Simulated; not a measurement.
A run of the program is set up as follows.

File input.yaml:

```yaml
crystal:
  lattice:
    - [4.196, 0.0, 0.0]
    - [0.0, 4.196, 0.0]
    - [0.0, 0.0, 4.196]
  atoms:
    - { symbol: Eu, position: [0.0, 0.0, 0.0], spin: 7.0 }
    - { symbol: Pd, position: [0.5, 0.5, 0.0] }
    - { symbol: Pd, position: [0.5, 0.0, 0.5] }
    - { symbol: Pd, position: [0.0, 0.5, 0.5] }
    - { symbol: B, position: [0.5, 0.5, 0.5] }
hamiltonian:
  xc: pbe
  pseudopotentials: { kind: paw }
magnetization:
  spin_polarized: true
kpoints:
  mp_grid: { grid: [6, 6, 6] }
scf:
  occupations: { method: fermi_dirac, width: 0.05 }
output:
  forces: true
  stress: true
  eigenvalues: true
```

Potentials or basis: built-in PAW.

The run is started by

```bash
$ dft run input.yaml --threads 2 --pin off --max-ram 5120MiB --backend cpu --events-out ev --progress --plain --runs-dir out
```

Problem. Estimate the band gap on the k mesh.

Solution. None (metal or under the smearing width).

Problem. What does it give for the pressure?

Solution. 19.0 GPa.

Problem. Predict the site moments.

Solution. Eu +6.58; Pd -0.02; B -0.01 μB.

Problem. Estimate the absolute moment.

Solution. 6.85 μB per cell.

Caveat: so large a pressure means that the cell lies far from this level's equilibrium, or that cutoff or potentials fall short; spin-orbit coupling is left out, which moves the levels of the heavy elements; a cell with one magnetic atom can't hold antiferromagnetic order, which such compounds often take; without U or exact exchange the f levels are misplaced, which can close gaps and shift moments and volumes. The state reached can hang on the start; a lower one may exist.

Timing: the PBE single point behind this (5 atoms in its input) took 6.9 s of wall time on 2 threads of Arm Neoverse V2, with a peak memory of 0.5 GiB. The host was shared, and the program was a development build.
